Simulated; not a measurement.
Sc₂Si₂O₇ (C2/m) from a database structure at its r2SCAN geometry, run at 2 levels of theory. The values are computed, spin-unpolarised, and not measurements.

The r2SCAN input:
```yaml
crystal:
  lattice:
    - [3.2569113615, -4.249285926, -0.001970501]
    - [3.2569113615, 4.249285926, -0.001970501]
    - [-1.0356711218, 0.0, 4.5722719727]
  atoms:
    - { symbol: Sc, position: [0.3096873427, 0.6903126573, 0.0] }
    - { symbol: Sc, position: [0.6903126573, 0.3096873427, 0.0] }
    - { symbol: Si, position: [0.2239617672, 0.2239617672, 0.4080620064] }
    - { symbol: Si, position: [0.7760382328, 0.7760382328, 0.5919379936] }
    - { symbol: O, position: [0.9215851097, 0.6064745214, 0.7867902745] }
    - { symbol: O, position: [0.3935254786, 0.0784148903, 0.2132097255] }
    - { symbol: O, position: [0.0784148903, 0.3935254786, 0.2132097255] }
    - { symbol: O, position: [0.6064745214, 0.9215851097, 0.7867902745] }
    - { symbol: O, position: [0.0, 0.0, 0.5] }
    - { symbol: O, position: [0.6061216262, 0.6061216262, 0.2794961649] }
    - { symbol: O, position: [0.3938783738, 0.3938783738, 0.7205038351] }
kpoints:
  mp_grid: { grid: [6, 6, 6] }
  band_path:
    path:
      - [0.0, 0.0, 0.0]
      - [-0.5, 0.5, 0.0]
      - [-0.5, 0.5, 0.5]
      - [0.0, 0.0, 0.5]
      - [-0.5, 0.0, 0.5]
      - [-0.5, 0.0, 0.0]
    npoints: 1
hamiltonian:
  xc: r2scan
scf:
  occupations: { method: fixed }
  n_extra_bands: 6
output:
  forces: true
  stress: true
  eigenvalues: true
  write_density: true
  write_potential: true
  elf: true
  volumetric_format: npy
```

Main results, then, where recorded, the levels near the gap in eV from the Fermi energy (columns number the bands from 0), one row a point of the path (Γ, Y, M, A, L₂, V₂):
```
Crystal: 11 atoms, lattice volume = 126.539 Å³
Symmetry: 4 space group operations
Space group: C2/m (ITA 12)
```
```
Basis set: ecut = 500 eV, 3199 PW (Γ)
k-points: 68 of 216
SCF converged after 8 iterations
Free energy (F): -9559.082679 eV
Fermi energy:    5.797482 eV
--- Forces (eV/Å), atoms counted from 1 ---
  atom   1  Sc      0.00000      0.00265      0.00000
  atom   2  Sc      0.00000    -0.00265      0.00000
  atom   3  Si    -0.00090      0.00000    -0.00347
  atom   4  Si      0.00090      0.00000      0.00347
  atom   5  O     -0.00022      0.00103    -0.00030
  atom   6  O       0.00022      0.00103      0.00030
  atom   7  O       0.00022    -0.00103      0.00030
  atom   8  O     -0.00022    -0.00103    -0.00030
  atom   9  O       0.00000      0.00000      0.00000
  atom  10  O     -0.00095      0.00000      0.00013
  atom  11  O       0.00095      0.00000    -0.00013
--- Stress (GPa, compression-positive) ---
        0.009053       0.000000       0.003106
        0.000000       0.012232       0.000000
        0.003103       0.000000       0.014332
  P = ⅓ Tr σ = 0.0119 GPa (0.119 kbar)
```
```tsv
band_31	band_32	band_33	band_34	band_35	band_36	band_37	band_38
-1.073	-0.890	-0.567	-0.499	0.000	5.427	5.515	5.826
-1.269	-1.138	-0.760	-0.689	-0.181	4.951	5.697	5.698
-0.965	-0.685	-0.450	-0.398	-0.182	5.282	5.467	5.926
-0.967	-0.789	-0.702	-0.123	-0.063	5.643	5.657	5.780
-1.052	-0.697	-0.598	-0.462	-0.123	5.504	5.672	5.842
-1.020	-0.859	-0.660	-0.329	-0.314	5.380	5.480	5.860
```

The r2SCAN gap is indirect, 4.95 eV (Γ to Y), below the direct gap of 5.13 eV at Y.

Problem. Another run on the same cell gave
```
Basis set: ecut = 420 eV, 2441 PW (Γ)
k-points: 24 of 64
hybrid outer 1: dexx = +5.307e-2 eV, tail = 1.00e-4 eV
hybrid outer 2: dexx = +8.417e-6 eV, tail = 4.01e-8 eV, Δε = 4.68e-3 eV, ΔF = 3.25e-3 eV/Å
hybrid SCF converged: 2 outer / 15 inner (+2 warm-up)
Free energy (F): -9533.884002 eV
Fermi energy:    5.005392 eV
--- Forces (eV/Å), atoms counted from 1 ---
  atom   1  Sc      0.00000    -0.04172      0.00000
  atom   2  Sc      0.00000      0.04172      0.00000
  atom   3  Si      0.05821      0.00000    -0.03330
  atom   4  Si    -0.05821      0.00000      0.03330
  atom   5  O       0.03295      0.03321      0.00921
  atom   6  O     -0.03295      0.03321    -0.00921
  atom   7  O     -0.03295    -0.03321    -0.00921
  atom   8  O       0.03295    -0.03321      0.00921
  atom   9  O       0.00000      0.00000      0.00000
  atom  10  O       0.00906      0.00000    -0.00575
  atom  11  O     -0.00906      0.00000      0.00575
--- Stress (GPa, compression-positive) ---
       -0.701738       0.000000       0.057114
        0.000000      -0.314035       0.000000
        0.057100       0.000000      -0.233261
  P = ⅓ Tr σ = -0.4163 GPa (-4.163 kbar)
```
```tsv
band_31	band_32	band_33	band_34	band_35	band_36	band_37	band_38
-1.078	-0.915	-0.569	-0.504	0.000	6.793	7.034	7.339
-1.314	-1.176	-0.780	-0.693	-0.194	6.388	7.183	7.194
-1.007	-0.693	-0.440	-0.403	-0.200	6.767	6.924	7.450
-1.005	-0.813	-0.695	-0.137	-0.044	7.147	7.167	7.350
-1.086	-0.699	-0.633	-0.463	-0.127	7.006	7.155	7.357
-1.046	-0.881	-0.677	-0.334	-0.334	6.866	6.927	7.396
```
Which level of theory gave it?

Solution. It is HSE06, judged by the exchange loop and the size of the gap (a near hybrid could fit too), on 4×4×4; the blocks that differ from the first input, but for the band path:
```yaml
kpoints:
  mp_grid: { grid: [4, 4, 4] }
hamiltonian:
  xc: hse06
```
With HSE06 the valence top lies at Γ and the conduction bottom at Y, 6.39 eV higher; the smallest vertical gap, at Y, is 6.58 eV. With the atoms held, the mean pressure is -0.4 GPa (compression positive). (The program warns that its thresholds are loose for a hybrid's stress.)

The hybrids run on coarser meshes, which limits their stresses and small splittings of levels.

Totals of different functionals can't be compared.

Cost: 5 timed runs behind this (inputs of 11 atoms) needed 7.9 to 50 s of wall time each (median 20 s), on one NVIDIA H100 GPU, with 2 threads of AMD EPYC 7R13 (Zen 3). Of these: r2SCAN single point, 7.9 s; r2SCAN relaxation, 20 s; HSE06 single point, 50 s. The times give a sense of scale, and aren't a controlled comparison. The hosts were shared, and the program was a development build.
